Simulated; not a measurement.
**HgSe**

```yaml
crystal:
  lattice:
    - [0.00000, 2.90461, 2.90461]
    - [2.90461, 0.00000, 2.90461]
    - [2.90461, 2.90461, 0.00000]
  atoms:
    - { symbol: Hg, position: [0.00000, 0.00000, 0.00000] }
    - { symbol: Se, position: [0.50000, 0.50000, 0.50000] }
```

Atoms are numbered in the order listed.

The cell is the one relaxed in the Materials Project (mp-957), not relaxed further here; entries there can be hypothetical.

No spin–orbit coupling, which matters for the heavy atoms here.

Levels of theory: DFT, PBEsol, all-electron LAPW, scalar-relativistic; DFT, PBEsol, PAW with the program's default frozen-core files, scalar-relativistic.

For LAPW: a Γ-centred 10×10×10 k mesh, Fermi–Dirac smearing of 0.03 eV, basis error target 0.25 meV/atom, no spin polarisation. PAW takes a cutoff of 420 eV at this cell (files made with PBE, cores remade for this functional). The runs share mesh, smearing and spin set-up. Values come from LAPW unless marked.

```json
{"Pressure at this cell": "-4.46 GPa", "Band gap": "none: bands cross the Fermi level, a metal", "Density of states at the Fermi level (0.2 eV bin)": "1.02 states/eV per cell", "Löwdin charges (with 0.18 e of the cell spilling out of the atomic basis, so their sizes and signs hang on that basis)": "Hg1 0.93, Se2 -0.74 e", "Bader charges (from the PAW run)": "Hg1 +0.33, Se2 -0.33 e", "Volume per atom": "24.51 Å³"}
```

Cost: of two timed runs behind this (inputs of 2 atoms), the shorter took 22 s of wall time and the longer 55 s, on one thread (processor not recorded). The program was a development build.
